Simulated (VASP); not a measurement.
Set up this calculation in VASP 6.6.1, as the native input.

```
Task                   : single point
Functional             : PBE
Potentials or basis    : VASP PAW PBE potentials, release 64 (Ca_sv, F)
Cutoff                 : 520 eV
k mesh                 : 6 × 6 × 6
Occupations            : gaussian, width 0.1 eV
Spin                   : no spin polarisation
Dipole correction      : no
Further INCAR settings : ALGO = Normal; EDIFF = 1e-06; NBANDS = 19
```

The structure of CaF2 lies in POSCAR:

```
CaF2
1.0
    3.7495730000      0.0000000000      0.0000000000
    0.0000000000      3.7495730000      0.0000000000
    0.0000000000      0.0000000000      3.0228940000
Ca F
1 2
Direct
    0.0000000000      0.0000000000      0.5000000000
    0.0000000000      0.5000000000      0.0000000000
    0.5000000000      0.0000000000      0.0000000000
```

The cell comes from a database or a generator and needn't be the stable form of this composition.

These files were run (other wordings do the same):

INCAR

```
SYSTEM = CaF2
ALGO = Normal
EDIFF = 1E-6
ENCUT = 520
GGA = PE
ISIF = 2
ISMEAR = 0
LASPH = .TRUE.
LCHARG = .TRUE.
LELF = .TRUE.
LREAL = .FALSE.
LVHAR = .TRUE.
LWAVE = .FALSE.
NBANDS = 19
NELM = 80
PREC = Accurate
SIGMA = 0.1
```

KPOINTS

```
k-points
0
G
  6 6 6
  0 0 0
```

Potentials or basis: VASP PAW PBE potentials, release 64 (Ca_sv, F).

Launch:

```console
$ cat potpaw_PBE.64/Ca_sv/POTCAR potpaw_PBE.64/F/POTCAR > POTCAR
$ mpirun -np 1 vasp_std > vasp.out
```

Results of the run:

```
Pressure               : 0.0 GPa
Band gap on the k mesh : 5.14 eV, indirect (least direct gap 5.74 eV)
```

Wall time 11 s on 1 thread of Intel(R) Xeon(R) 6975P-C (Granite Rapids) (shared host), peak memory 0.16 GiB.
